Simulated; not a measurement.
# KMnF3: further runs on the relaxed cell

The task here is to estimate one member of a computed series from the others.

Program: an electronic-structure code. Level of theory: DFT PBE+U, scalar-relativistic, plane waves, PAW. These are calculated values, not measurements.

### The starting structure

It takes space group Pm-3m (No. 221, cubic). Conventional cell: a = 4.277 Å, b = 4.277 Å, c = 4.277 Å, α = 90.00°, β = 90.00°, γ = 90.00°. Around K (site symmetry m-3m) lie 12 F at 3.02 Å. Mn (site symmetry m-3m) has 6 F at 2.14 Å as nearest neighbours. F (site symmetry 4/mmm) has 2 Mn at 2.14 Å and 4 K at 3.02 Å as nearest neighbours.

Coordinates:

```cif
data_structure
_symmetry_space_group_name_H-M 'Pm-3m'
_symmetry_Int_Tables_number 221
_cell_length_a 4.2770
_cell_length_b 4.2770
_cell_length_c 4.2770
_cell_angle_alpha 90.000
_cell_angle_beta 90.000
_cell_angle_gamma 90.000
_cell_volume 78.24
loop_
_atom_site_label
_atom_site_type_symbol
_atom_site_symmetry_multiplicity
_atom_site_Wyckoff_symbol
_atom_site_fract_x
_atom_site_fract_y
_atom_site_fract_z
_atom_site_occupancy
K1 K 1 b 0.50000 0.50000 0.50000 1
Mn1 Mn 1 a 0.00000 0.00000 0.00000 1
F1 F 3 d 0.50000 0.00000 0.00000 1
```

This cell was relaxed beforehand with the same method: volume 15.65 Å³/atom, gap on the mesh 2.70 eV, site moments up to 4.3 μB.

The first run:

input.yaml

```yaml
crystal:
  lattice:
    - [4.1869, 0.0, 0.0]
    - [0.0, 4.1869, 0.0]
    - [0.0, 0.0, 4.1869]
  atoms:
    - { symbol: K, position: [0.5, 0.5, 0.5] }
    - { symbol: Mn, position: [0.0, 0.0, 0.0], spin: 4.69 }
    - { symbol: F, position: [0.5, 0.0, 0.0] }
    - { symbol: F, position: [0.0, 0.5, 0.0] }
    - { symbol: F, position: [0.0, 0.0, 0.5] }
basis:
  ecutwfc: 420
kpoints:
  mp_grid: { grid: [6, 6, 6] }
hamiltonian:
  xc: pbe
  hubbard: { sites: [{ species: Mn, l: d, u_eff: 3.9 }] }
scf:
  occupations: { method: gaussian, width: 0.02 }
output:
  forces: true
  stress: true
  eigenvalues: true
  populations: true
magnetization:
  spin_polarized: true
```

Among the steps run: The cell as listed, for comparison; The cell scaled to 0.97 of its volume; The cell scaled to 1.03 of its volume; Point at V/V0 = 0.94; Point at V/V0 = 1.06; The cell scaled to 0.91 of its volume; Point at V/V0 = 1.10; Point at V/V0 = 0.88.

One of the session's tables, all rows but one given; the rest of the session is left out.

It belongs to the step «Energy against volume». 

| volume (Å³/atom) | energy above the lowest point (meV/atom) | pressure (GPa) | gap on the mesh (eV) | largest moment (μB) |
| --- | --- | --- | --- | --- |
| 13.770 | 53.5 | 10.25 | 2.52 | 4.16 |
| 14.239 | 28.3 | 7.01 | 2.57 | 4.19 |
| 14.709 | 11.9 | 4.27 | 2.62 | 4.22 |
| 15.178 | ? | ? | ? | ? |
| 15.647 | 0.0 | 0.02 | 2.70 | 4.27 |
| 16.117 | 2.5 | -1.63 | 2.74 | 4.29 |
| 16.586 | 9.3 | -3.02 | 2.78 | 4.31 |
| 17.212 | 24.2 | -4.56 | 2.81 | 4.34 |

Estimate the missing values for volume (Å³/atom) = 15.178.

Worked estimate for «energy above the lowest point (meV/atom)». A straight line through the neighbours (14.709, 11.9) and (15.647, 0.0) gives 11.9 + (0.0 − 11.9) × (15.178 − 14.709) / (15.647 − 14.709) = 5.9; a parabola fitted to 4 rows on both sides gives 2.8.

**Answer.** energy above the lowest point (meV/atom): 2.9; pressure (GPa): 1.97; gap on the mesh (eV): 2.66; largest moment (μB): 4.24. In «energy above the lowest point (meV/atom)» the line misses by +3.0 and the parabola by -0.1.

Limits of these values: The magnetic state reached may not be the lowest one.

Wall times with 5 atoms in the input, where recorded: PBE+U single point (8 runs), 12 to 15 s each; PBE+U cell relaxation, 56 s. They ran on one thread (processor not recorded). This isn't a like-for-like benchmark. The program was a development build.
